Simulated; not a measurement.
Input and command of a plane-wave DFT calculation:

```yaml
crystal:
  lattice:
    - [-1.739, 1.739, 2.1805]
    - [1.739, -1.739, 2.1805]
    - [1.739, 1.739, -2.1805]
  atoms:
    - { symbol: Hf, position: [-0.0213154441, -0.0639463323, -0.0426308882] }
    - { symbol: H, position: [0.75, 0.25, 0.5] }
    - { symbol: H, position: [0.25, 0.75, 0.5] }
basis:
  ecutwfc: 420
kpoints:
  mp_grid: { grid: [20, 20, 20] }
hamiltonian:
  xc: pbesol
scf:
  occupations: { method: gaussian, width: 0.15 }
output:
  forces: true
  stress: true
  eigenvalues: true
```

```bash
dft run input.yaml --threads 1 --pin off --max-ram 2560MiB --backend cpu --events-out ev --progress --plain --runs-dir out
```

Processor: Arm Neoverse V1, 1 thread, on a host shared with other jobs.

Q: Estimate time, memory and problem size.

A: About 82 s on 1 thread of Arm Neoverse V1 (shared host), peak memory 1.2 GiB. It solves 18 bands at 2112 k points (the mesh reduced by symmetry) with about 519 plane waves, in 7 SCF iterations.
